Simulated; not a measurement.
Gradients around a point defect in SiO2 with Nb replacing Si

Defect: Nb replacing Si, cell charge +1, 54 atoms; a supercell of SiO2 (quartz type, P3_121) built from a COD entry, with the ions relaxed around the defect (PBE).

```cif
data_NbSi17O36
_symmetry_space_group_name_H-M 'C2'
_symmetry_Int_Tables_number 5
_cell_length_a 8.5144
_cell_length_b 14.7474
_cell_length_c 10.8182
_cell_angle_alpha 90.000
_cell_angle_beta 90.000
_cell_angle_gamma 90.000
loop_
_atom_site_label
_atom_site_type_symbol
_atom_site_symmetry_multiplicity
_atom_site_Wyckoff_symbol
_atom_site_fract_x
_atom_site_fract_y
_atom_site_fract_z
Nb Nb 2 b 0.5000 0.3139 0.5000
Si2 Si 2 a 0.5000 0.3219 0.0000
Si3 Si 2 b 0.5000 0.9904 0.5000
Si4 Si 2 a 0.5000 0.9903 0.0000
Si5 Si 2 b 0.5000 0.6544 0.5000
Si6 Si 2 a 0.5000 0.6508 0.0000
Si7 Si 4 c 0.7336 0.0902 0.3350
Si8 Si 4 c 0.7323 0.0901 0.8404
Si9 Si 4 c 0.7114 0.7541 0.3206
Si10 Si 4 c 0.7300 0.7550 0.8343
Si11 Si 4 c 0.2467 0.9257 0.3245
Si12 Si 4 c 0.2326 0.9244 0.8338
O19 O 4 c 0.7975 0.0241 0.2256
O20 O 4 c 0.7867 0.0268 0.7248
O21 O 4 c 0.2790 0.1941 0.2080
O22 O 4 c 0.2933 0.1925 0.7191
O23 O 4 c 0.3056 0.8570 0.2178
O24 O 4 c 0.2974 0.8591 0.7214
O25 O 4 c 0.6357 0.9249 0.5575
O26 O 4 c 0.6377 0.9264 0.0560
O27 O 4 c 0.1417 0.0908 0.5502
O28 O 4 c 0.1381 0.0847 0.0504
O29 O 4 c 0.6566 0.2437 0.5664
O30 O 4 c 0.6368 0.2578 0.0582
O31 O 4 c 0.5669 0.0543 0.3895
O32 O 4 c 0.5635 0.0558 0.8896
O33 O 4 c 0.5504 0.7190 0.3833
O34 O 4 c 0.5666 0.7150 0.8891
O35 O 4 c 0.5758 0.3881 0.3770
O36 O 4 c 0.5689 0.3854 0.8891
```

One atom of each set is listed; the run and its k-mesh use a cell of 54 atoms with edges of 8.51, 8.51, 10.82 Å.

The numbers come from a DFT calculation (PBE, plane waves and PAW, scalar-relativistic, 420 eV cutoff, Γ-centred 3×3×2 k-points, Fermi–Dirac smearing 0.01 eV, cell charge +1).

V_zz is the principal component of the electric field gradient with the largest magnitude, η = (V_xx − V_yy)/V_zz and C_Q = eQV_zz/h.

Moments used: Q(93Nb) = -320.0 mb; Q(17O) = -25.58 mb. A dash for C_Q marks nuclei without such a moment.

The last gradient column comes from a run on the pure host: its own cell of 9 atoms at the same lattice, PBE, 6×6×5 k-points, ions relaxed with PBE. Small differences can come from the two k-meshes.

(1) List the sites by distance from the defect with their parameters.

## Answers

(1) The run is not spin-polarised.

```
site  atoms alike  distance (Å)  to the next image (Å)  V_zz (10²¹ V/m²)     η  C_Q (MHz)  V_zz (η) in the pure host
  Nb            1          0.00                   8.51             -1.75  0.27       13.6             Si 0.63 (0.56)
 O29            2          1.83                   7.02              5.09  0.09      -3.15                9.34 (0.25)
 O35            2          1.84                   7.36              5.20  0.18      -3.22                9.34 (0.25)
 Si9            2          3.25                   6.42              2.82  0.43          –                0.63 (0.56)
Si11            2          3.28                   6.41              2.26  0.27          –                0.63 (0.56)
 O22            2          3.45                   6.56              9.18  0.40      -5.68                9.34 (0.25)
 O24            2          3.55                   6.48              9.27  0.17      -5.74                9.34 (0.25)
 O25            2          3.56                   5.69              9.05  0.31      -5.60                9.34 (0.25)
 O31            2          4.05                   5.25              9.23  0.26      -5.71                9.34 (0.25)
 O23            2          4.06                   6.68              9.41  0.28      -5.82                9.34 (0.25)
 O21            2          4.08                   6.86              8.87  0.31      -5.49                9.34 (0.25)
 Si7            2          4.25                   4.99              0.68  0.17          –                0.63 (0.56)
 O28            2          6.40                   6.68              8.71  0.33      -5.39                9.34 (0.25)
 Si6            1          7.29                   7.29             -0.68  0.21          –                0.63 (0.56)
```

The nearest sites are listed, then the nearest (where missing) and the farthest of each element: 14 of 30 sites, with |V_zz| up to 9.64 on the others.

Against the pure host, among the host's own atoms, the gradient tensor moves most on O29 at 1.83 Å, by 5.12 along its most changed direction (V_zz from 9.34 to 5.09); on Si6, the farthest listed (7.29 Å), it moves by 0.62. On Si9, Si11 and Si6 the largest value lies along another axis than in the host, so the two V_zz can't be compared directly.

The impurity has 4 O at 1.83–1.84 Å.

The defect repeats with the cell of 54 atoms, so it feels its images. O28 and Si6 lie about as near to a second image as to the first, so V_zz and η there (zeros too) aren't those beside a lone defect. The relaxation keeps the site symmetry 2 of the start, so the impurity can move only along its axis; a start off the site could end lower. A uniform background compensates the cell's charge. Without spin–orbit coupling (the program notes it for Nb) the gradients can shift by some per cent, and by up to a factor of two, as the program warns.

The relaxation (7 steps) took 13 min of wall time (13 min of CPU time) and 1.8 GiB at its peak, on 1 thread of Arm Neoverse V2 (aarch64; 8 cores open to the job, memory cap 3.0 GiB, no GPU), a shared host with a load of 0.2 a core.
